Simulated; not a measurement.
Bulk crystal (Ga$_{2}$AsP) after relaxation:

```xyz
4
Lattice="1.9882 1.1479 6.4981 -1.9882 1.1479 6.4981 0.0000 -2.2957 6.4981" Properties=species:S:1:pos:R:3 pbc="T T T"
Ga    0.0000    0.0000   19.4448
Ga    0.0000    0.0000    9.7985
P     0.0000    0.0000   12.1848
As    0.0000    0.0000    2.4339
```

Miller indices refer to the conventional cell of R3m (No. 160), a = 3.976 Å, b = 3.976 Å, c = 19.494 Å, α = 90.00°, β = 90.00°, γ = 120.00°. The bulk's gap is 0.73 eV.

The calculation used an electronic-structure code, DFT PBE, scalar-relativistic, plane waves, PAW. Cutoff 420 eV, Gaussian smearing of 0.05 eV, no spin polarisation. A dipole correction acts along the normal.

This cut of an insulator is polar or leaves open shells, so the slab is metallic here; real surfaces compensate by reconstruction or adsorbates.

A relaxed slab with low-index faces, about a nanometre thick, has these properties:

```json
{
 "Surface energy (mean of both faces)": "1.19 J/m²",
 "Gap of the slab on the mesh": "none (metal or semimetal)",
 "Work function": "5.97 eV (top), 3.44 eV (bottom)",
 "Dipole of the slab along +c, per cell": "-0.19 e·Å"
}
```

Problem. Which low-index plane was cut, and which atoms end it?

Solution. The (001) plane, with As in the top plane and Ga in the bottom one as cut, before relaxation. The planes from bottom to top: Ga, P, Ga, As, Ga, P, Ga, As.

Wall time of the runs, where recorded: PBE single point (8 atoms), 67 s on one thread of Intel Xeon at 2.5 GHz (Skylake/Cascade Lake); PBE cell relaxation (4 atoms), 1.9 min on one thread of Arm Neoverse V1; PBE relaxation (8 atoms), 3.2 min on one thread of Intel Xeon at 2.5 GHz (Skylake/Cascade Lake). This isn't a like-for-like benchmark. The hosts were shared with other jobs. The program was a development build.
